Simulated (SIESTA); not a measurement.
Write the native input for SIESTA 5.4.2 that does the following.

```yaml
Task: single point
Functional: PBE
Potentials_or_basis: PseudoDojo 0.4 standard (PBE files)
Basis: DZP (energy shift 0.003 Ry; two zetas on semicore shells)
Grid_cutoff: 800 Ry
Energy_shift: 0.003 Ry
k_mesh: 8 × 8 × 8
Occupations: fermi-dirac, width 0.05 eV
Spin: no spin polarisation
```

HgSe:

```
Hg Se
1.0
     0.00000    3.03900    2.91744
     3.03900    0.00000    2.91744
     3.03900    3.03900    0.00000
Hg Se
1 1
Cartesian
  0.0000 0.0000 0.0000
  4.5585 4.5585 4.3762
```

The cell isn't the ideal one: cell strained along z.

One way to write it, as run:

HgSe.fdf

```
SystemName                      HgSe
SystemLabel                     HgSe
NumberOfSpecies                 2
NumberOfAtoms                   2
%block ChemicalSpeciesLabel
  1  80 Hg
  2  34 Se
%endblock ChemicalSpeciesLabel

LatticeConstant                 1.0 Ang
%block LatticeVectors
     0.0000000000     3.0390000000     2.9174400000
     3.0390000000     0.0000000000     2.9174400000
     3.0390000000     3.0390000000     0.0000000000
%endblock LatticeVectors
AtomicCoordinatesFormat         Ang
%block AtomicCoordinatesAndAtomicSpecies
     0.0000000000     0.0000000000     0.0000000000  1
     4.5585000000     4.5585000000     4.3761600000  2
%endblock AtomicCoordinatesAndAtomicSpecies

%block kgrid.MonkhorstPack
    8   0   0  0.0
    0   8   0  0.0
    0   0   8  0.0
%endblock kgrid.MonkhorstPack
XC.Functional                   GGA
XC.Authors                      PBE
PAO.BasisSize                   DZP
PAO.EnergyShift                 0.003 Ry
Mesh.Cutoff                     800 Ry
OccupationFunction              FD
ElectronicTemperature           0.05 eV
MaxSCFIterations                120
SCF.MustConverge                false
SCF.Mixer.Method                Pulay
SCF.Mixer.Weight                0.25
SCF.Mixer.History               8
SCF.DM.Tolerance                5.0e-05
SCF.H.Tolerance                 1.0e-03 eV
WriteForces                     true
Charge.Mulliken                 end
%block PAO.Basis
  Hg 5
  n=5 0 2
    2.588 0.000
  n=6 0 2
    5.715 0.000
  n=5 1 2
    3.064 0.000
  n=6 1 1
    5.715
  n=5 2 2
    4.977 0.000
  Se 4
  n=4 0 2
    5.139 0.000
  n=4 1 2
    6.735 0.000
  n=3 2 2
    2.657 0.000
  n=4 2 1
    6.735
%endblock PAO.Basis
```

Potentials or basis: PseudoDojo 0.4 standard (PBE files), DZP (energy shift 0.003 Ry; two zetas on semicore shells).

Command:

```console
$ siesta < HgSe.fdf > HgSe.out 2>&1
```

It gave:

The pressure is 8.9 GPa. The band gap on the k mesh is 0.14 eV, direct.

Caveat: short orbitals over semicore shells can move pressures by several GPa; the valence orbitals were made in a potential fitted to the semicore shell under them, which widens gaps by tenths of an eV or more; spin-orbit coupling is left out, which moves the levels of the heavy elements; the basis of atomic orbitals isn't converged, which shifts pressures, moduli and gaps.

Wall time 26 s on 1 thread of Arm Neoverse V1, on a shared host, peak memory 0.22 GiB.
